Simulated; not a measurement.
**Mo: energy and pressure over a range of volumes**

How stiff is Mo, and at what volume does the pressure vanish? The cell is scaled evenly, atoms carried along, and solved with LAPW, PAW and all-electron datasets made for the crystal.

Program: an electronic-structure code. Level of theory: DFT r²SCAN, scalar-relativistic. These are calculated values, not measurements.

## Step 1: The system as given

Symmetry: Im-3m, No. 229, cubic system. Conventional cell: a = 3.168 Å, b = 3.168 Å, c = 3.168 Å, α = 90.00°, β = 90.00°, γ = 90.00°. Around Mo (site symmetry m-3m) lie 8 Mo at 2.74 Å.

Coordinates:

```
CELL_PARAMETERS angstrom
-1.58381 1.58381 1.58381
1.58381 -1.58381 1.58381
1.58381 1.58381 -1.58381
ATOMIC_POSITIONS crystal
Mo 0.00000 0.00000 0.00000
```

The cell is one relaxed in the Materials Project, used as it stands.

## Step 2: Volume × 0.9405, LAPW

input.yaml reads:

```yaml
crystal:
  lattice:
    - [-1.5517523036, 1.5517523036, 1.5517523036]
    - [1.5517523036, -1.5517523036, 1.5517523036]
    - [1.5517523036, 1.5517523036, -1.5517523036]
  atoms:
    - { symbol: Mo, position: [0.0, 0.0, 0.0] }
kpoints:
  mp_grid: { grid: [15, 15, 15] }
scf:
  occupations: { method: fermi_dirac, width: 0.05 }
hamiltonian:
  xc: r2scan
  pseudopotentials: { kind: all_electron, lapw: { basis_error: 0.001 } }
output:
  forces: true
  stress: true
  eigenvalues: true
```

The program printed (excerpt; [...] marks lines left out):

```text
LAPW: plane waves up to 8.255 Å⁻¹, error target 1.0e-3 eV per atom; small_component_spin mean_spin; Mo in spheres of 1.344 Å, 30 of its electrons in bands, Dirac shells []
[...]
Pseudopotentials: kind: all_electron
Pseudopotential: Mo, LAPW, valence charge 30, Koelling and Harmon's equation, gaussian nucleus
Functional definition: r2SCAN
[...]
Crystal: 1 atoms, lattice volume = 14.946 Å³
Basis set: ecut = 259.61827524554957 eV, 141 PW (Γ), exchange–correlation at level 3
Bands: 19, of which v1, the nominal top of the filled ones, is band 15 counted from 1 (14 counted from 0)
Symmetry: 48 space group operations
Space group: Im-3m (ITA 229), of the structure as read, at distance tolerance 2.5e-5 Å
k-points: 120 of 3375
[...]
SCF iter   1: F=—  HF=-110194.683588 eV  |F-HF|=—  |Δ(HF+E_count)|=         —  Δρ=5.38e-2  dr2=2.49e-1  dr2_τ=2.80e-1  ethr=8.25e-4  ⟨swp⟩=2.4  Hψ=14048  notcnv=0
[...]
the basis was enlarged: its passes take 2.4 MiB over the memory plan, 1 of 1 planned eigensolver slots
[...]
SCF iter   7: F=-110194.292930 eV  HF=-110194.292930 eV  |F-HF|=1.86e-7  |Δ(HF+E_count)|=   2.32e-6  Δρ=3.61e-5  dr2=8.29e-8  dr2_τ=2.30e-8  ethr=2.35e-8  ⟨swp⟩=2.0  Hψ=6619  notcnv=0
[...]
SCF converged after 7 iterations
Free energy (F): -110194.292930 eV
[...]
E sigma→0 (E₀):  -110194.290232 eV
Entropy (-TS):   -0.005397 eV (-5.397 meV/atom)
Fermi energy:    24.569746 eV
[...]
--- Forces (eV/Å), atoms counted from 1 ---
  atom   1  Mo    -0.00000000    -0.00000000    -0.00000000
[...]
--- Stress (GPa, compression-positive) ---
       13.867014       0.000000       0.000000
        0.000000      13.867014      -0.000000
        0.000000      -0.000000      13.867014
  P = ⅓ Tr σ = 13.8670 GPa (138.670 kbar)
--- Band table (eV; the first three rows and the last of 120) ---
  k-point 0: bands = ["-357.3747", "-357.3747", "-357.3747", "-195.8091", "-195.8091", "-195.8013", "-195.8013", "-195.8013", "-38.6492", "-10.9844", "-10.9844", "-10.9844", "16.8367", "23.1101", "23.1101", "23.1101", "26.6079", "26.6079", "39.9845"]
[...]
```

Wall time 6.5 s (1 thread, shared host).

Read from it: pressure 13.87 GPa; no gap.

## Step 3: Volume × 0.9405, PAW

Changes to input.yaml since step 2:

```diff
@@ -13,3 +13,3 @@
   xc: r2scan
-  pseudopotentials: { kind: all_electron, lapw: { basis_error: 0.001 } }
+  pseudopotentials: { kind: paw }
 output:
@@ -18 +18,2 @@
   eigenvalues: true
+  efg: { contact_densities: true }
```

The program printed (excerpt; [...] marks lines left out):

```text
Mo: output.efg is read without spin–orbit coupling, which moves field gradients at and beside such atoms by some per cent and up to a factor of two; PAW files take it under magnetization.noncollinear and magnetization.spin_orbit
[...]
Pseudopotentials: kind: paw
Pseudopotential: Mo, paw, valence charge 14, recommended cutoff 500 eV (meta_gga)
[... 1 set-up line as earlier in the session ...]
[...]
Crystal: 1 atoms, lattice volume = 14.946 Å³
Basis set: ecut = 500 eV, 381 PW (Γ), exchange–correlation on 80×80×80 points (64 copies of the dense FFT grid, shifted against one another)
Bands: 11, of which v1, the nominal top of the filled ones, is band 7 counted from 1 (6 counted from 0)
[... 2 set-up lines as earlier in the session ...]
k-points: 120 of 3375
[...]
SCF converged after 6 iterations
Free energy (F): -4967.568970 eV
[...]
E sigma→0 (E₀):  -4967.566257 eV
Entropy (-TS):   -0.005426 eV (-5.426 meV/atom)
Fermi energy:    22.126721 eV
[...]
--- Forces (eV/Å), atoms counted from 1 ---
  atom   1  Mo    -0.00000000     0.00000000     0.00000000
[...]
--- Stress (GPa, compression-positive) ---
       13.899716       0.000000       0.000000
       -0.000000      13.899716      -0.000000
       -0.000000      -0.000000      13.899716
  P = ⅓ Tr σ = 13.8997 GPa (138.997 kbar)
--- PAW observables at the nuclei: V_zz in 10²¹ V/m², potentials from the cell's mean, atoms counted from 1 ---
  atom   1  Mo V_zz =    +0.000000   η = 0.0000   by run symmetry: forbidden
            electrostatic potential = -6363.648567 V   contact ρ = 594856.629870 e/Å³
--- Band table (eV; the first three rows and the last of 120) ---
  k-point 0: bands = ["-41.0911", "-13.4305", "-13.4305", "-13.4305", "14.3965", "20.6632", "20.6632", "20.6632", "24.1603", "24.1603", "37.5422"]
[...]
```

It took 2.6 s on 1 thread, shared host.

This run gives: pressure 13.90 GPa; no gap.

## Step 4: Volume × 0.9405, crystal datasets

Changes to input.yaml since step 3:

```diff
@@ -13,3 +13,3 @@
   xc: r2scan
-  pseudopotentials: { kind: paw }
+  pseudopotentials: { kind: all_electron, datasets: crystal }
 output:
```

The program printed (excerpt; [...] marks lines left out):

```text
[...]
Mo: output.efg is read without spin–orbit coupling, which moves field gradients at and beside such atoms by some per cent and up to a factor of two; PAW files take it under magnetization.noncollinear and magnetization.spin_orbit
[...]
[... 1 set-up line as earlier in the session ...]
Pseudopotential: Mo, paw, valence charge 14, recommended cutoff 280 eV (normal), Koelling and Harmon's equation, gaussian nucleus
[... 1 set-up line as earlier in the session ...]
[...]
Crystal: 1 atoms, lattice volume = 14.946 Å³
Basis set: ecut = 280 eV, 141 PW (Γ), exchange–correlation on 60×60×60 points (27 copies of the dense FFT grid, shifted against one another)
Bands: 11, of which v1, the nominal top of the filled ones, is band 7 counted from 1 (6 counted from 0)
[... 2 set-up lines as earlier in the session ...]
k-points: 120 of 3375
[...]
In the spheres:  the bands' charges fall short by 5.3e-7 e at most (sound up to 1e-3)
Fermi energy:    24.569480 eV
[...]
  The terms above E_closure are by the made datasets' own strengths, without shells solved beside the bands.
--- Forces (eV/Å), atoms counted from 1 ---
  atom   1  Mo     0.00000000     0.00000000    -0.00000000
[...]
--- Stress (GPa, compression-positive) ---
       13.863963       0.000000      -0.000000
       -0.000000      13.863963      -0.000000
       -0.000000      -0.000000      13.863963
  P = ⅓ Tr σ = 13.8640 GPa (138.640 kbar)
--- PAW observables at the nuclei: V_zz in 10²¹ V/m², potentials from the cell's mean, atoms counted from 1 ---
  atom   1  Mo V_zz =    -0.000000   η = 0.0000   by run symmetry: forbidden
            electrostatic potential = -6364.467950 V   contact ρ = 594395.560910 e/Å³
--- Band table (eV; the first three rows and the last of 120) ---
  k-point 0: bands = ["-38.6493", "-10.9842", "-10.9842", "-10.9842", "16.8363", "23.1097", "23.1097", "23.1097", "26.6077", "26.6077"]
[...]
```

Wall time 5.6 s (1 thread, shared host).

Read from it: pressure 13.86 GPa; no gap.

## Step 5: Volume × 0.97, LAPW

input.yaml reads:

```yaml
crystal:
  lattice:
    - [-1.5678098076, 1.5678098076, 1.5678098076]
    - [1.5678098076, -1.5678098076, 1.5678098076]
    - [1.5678098076, 1.5678098076, -1.5678098076]
  atoms:
    - { symbol: Mo, position: [0.0, 0.0, 0.0] }
kpoints:
  mp_grid: { grid: [15, 15, 15] }
scf:
  occupations: { method: fermi_dirac, width: 0.05 }
hamiltonian:
  xc: r2scan
  pseudopotentials: { kind: all_electron, lapw: { basis_error: 0.001 } }
output:
  forces: true
  stress: true
  eigenvalues: true
```

The program printed (excerpt; [...] marks lines left out):

```text
LAPW: plane waves up to 8.166 Å⁻¹, error target 1.0e-3 eV per atom; small_component_spin mean_spin; Mo in spheres of 1.358 Å, 30 of its electrons in bands, Dirac shells []
[...]
[... 3 set-up lines as earlier in the session ...]
[...]
Crystal: 1 atoms, lattice volume = 15.415 Å³
Basis set: ecut = 254.09130938768214 eV, 141 PW (Γ), exchange–correlation at level 3
Bands: 19, of which v1, the nominal top of the filled ones, is band 15 counted from 1 (14 counted from 0)
[... 2 set-up lines as earlier in the session ...]
k-points: 120 of 3375
[...]
SCF iter   1: F=—  HF=-110194.733135 eV  |F-HF|=—  |Δ(HF+E_count)|=         —  Δρ=5.32e-2  dr2=2.56e-1  dr2_τ=3.18e-1  ethr=8.50e-4  ⟨swp⟩=2.5  Hψ=14043  notcnv=0
[...]
the basis was enlarged: its passes take 2.6 MiB over the memory plan, 1 of 1 planned eigensolver slots
[...]
SCF iter   8: F=-110194.319076 eV  HF=-110194.319076 eV  |F-HF|=5.22e-9  |Δ(HF+E_count)|=   1.98e-7  Δρ=8.18e-6  dr2=5.70e-9  dr2_τ=8.96e-9  ethr=3.34e-10  ⟨swp⟩=3.0  Hψ=6897  notcnv=0
[...]
SCF converged after 8 iterations
Free energy (F): -110194.319076 eV
[...]
E sigma→0 (E₀):  -110194.316525 eV
Entropy (-TS):   -0.005103 eV (-5.103 meV/atom)
Fermi energy:    23.719032 eV
[...]
--- Forces (eV/Å), atoms counted from 1 ---
  atom   1  Mo    -0.00000000     0.00000000     0.00000000
[...]
--- Stress (GPa, compression-positive) ---
        4.238452      -0.000000       0.000000
       -0.000000       4.238452       0.000000
        0.000000       0.000000       4.238452
  P = ⅓ Tr σ = 4.2385 GPa (42.385 kbar)
--- Band table (eV; the first three rows and the last of 120) ---
[... band rows left out ...]
[...]
```

Wall time 7.2 s (1 thread, shared host).

This run gives: pressure 4.24 GPa; no gap.

## Step 6: Volume × 0.97, PAW

Changes to input.yaml since step 5:

```diff
@@ -13,3 +13,3 @@
   xc: r2scan
-  pseudopotentials: { kind: all_electron, lapw: { basis_error: 0.001 } }
+  pseudopotentials: { kind: paw }
 output:
@@ -18 +18,2 @@
   eigenvalues: true
+  efg: { contact_densities: true }
```

The program printed (excerpt; [...] marks lines left out):

```text
Mo: output.efg is read without spin–orbit coupling, which moves field gradients at and beside such atoms by some per cent and up to a factor of two; PAW files take it under magnetization.noncollinear and magnetization.spin_orbit
[...]
[... 3 set-up lines as earlier in the session ...]
[...]
Crystal: 1 atoms, lattice volume = 15.415 Å³
Basis set: ecut = 500 eV, 381 PW (Γ), exchange–correlation on 80×80×80 points (64 copies of the dense FFT grid, shifted against one another)
Bands: 11, of which v1, the nominal top of the filled ones, is band 7 counted from 1 (6 counted from 0)
[... 2 set-up lines as earlier in the session ...]
k-points: 120 of 3375
[...]
SCF converged after 6 iterations
Free energy (F): -4967.595208 eV
[...]
E sigma→0 (E₀):  -4967.592646 eV
Entropy (-TS):   -0.005125 eV (-5.125 meV/atom)
Fermi energy:    21.350350 eV
[...]
--- Forces (eV/Å), atoms counted from 1 ---
  atom   1  Mo    -0.00000000    -0.00000000     0.00000000
[...]
--- Stress (GPa, compression-positive) ---
        4.273508      -0.000000       0.000000
       -0.000000       4.273508      -0.000000
       -0.000000      -0.000000       4.273508
  P = ⅓ Tr σ = 4.2735 GPa (42.735 kbar)
--- PAW observables at the nuclei: V_zz in 10²¹ V/m², potentials from the cell's mean, atoms counted from 1 ---
  atom   1  Mo V_zz =    +0.000000   η = 0.0000   by run symmetry: forbidden
            electrostatic potential = -6362.677939 V   contact ρ = 594854.877324 e/Å³
--- Band table (eV; the first three rows and the last of 120) ---
  k-point 0: bands = ["-41.8594", "-14.2817", "-14.2817", "-14.2817", "13.7091", "19.9466", "19.9466", "19.9466", "23.3287", "23.3287", "36.7296"]
[...]
```

Wall time 2.7 s (1 thread, shared host).

Result: pressure 4.27 GPa; no gap.

[end of part 1 of 2]
